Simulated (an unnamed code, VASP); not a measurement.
## TePb in VASP and in the unnamed code

```
CELL_PARAMETERS angstrom
0.00000 3.23100 3.23100
3.23100 0.00000 3.23100
3.23100 3.23100 0.00000
ATOMIC_POSITIONS crystal
Pb 0.00000 0.00000 0.00000
Te 0.50000 0.50000 0.50000
```

Alike in both runs: task relaxation of cell and atoms; functional RPBE; dispersion D3(BJ); k mesh 7 × 7 × 7; occupations fermi-dirac, width 0.05 eV; no spin polarisation.

|  | VASP | unnamed code |
| --- | --- | --- |
| version | VASP 6.6.1 | unnamed code |
| potentials or method | VASP PAW PBE potentials, release 64 (Pb_d, Te) | unnamed-code PAW |
| plane-wave cutoff (eV) | 600 | 420 |
| valence electrons in the cell | 20 | 30 |

The unnamed code gave:

```
gap on the k mesh at the Fermi level, each at its own relaxed structure (eV) : 0.66
relaxed volume (Å³/atom)                                                     : 26.98
relaxed cell length with the largest relative difference (Å)                 : 4.242
energy change over the relaxation (meV/atom)                                 : -272
```

Question: Estimate VASP's values.

Answer: gap on the k mesh at the Fermi level, each at its own relaxed structure (eV): 0.66; relaxed volume (Å³/atom): 26.96; relaxed cell length with the largest relative difference (Å): 4.241; energy change over the relaxation (meV/atom): -273.

The two sets of potentials don't hold the same shells in valence.

Caveats: the volume moved by over 15 %; the PAW data sets were made with another functional, which shifts forces and pressure a little (VASP); the plane-wave basis is chosen anew once the cell has moved, so the energies of steps on either side of that aren't comparable (unnamed code); the PAW data sets come from PBE, with cores solved anew for the run's functional, which leaves a small shift of forces and pressure (unnamed code). Spin-orbit coupling is left out, which matters for the levels of Pb, Te.

Cost of the runs:

- unnamed code: 5.7 s of wall time on 2 threads of an Arm Neoverse V1, started by `dft run input.yaml --threads 2 --pin off --max-ram 5632MiB --backend cpu --events-out ev --progress --plain --runs-dir out`.

Each run was timed once on a shared host, so it is rough. The unnamed code's time covers its whole relaxation, of 6 steps. The unnamed code was a development build. These times show the scale of the cost.
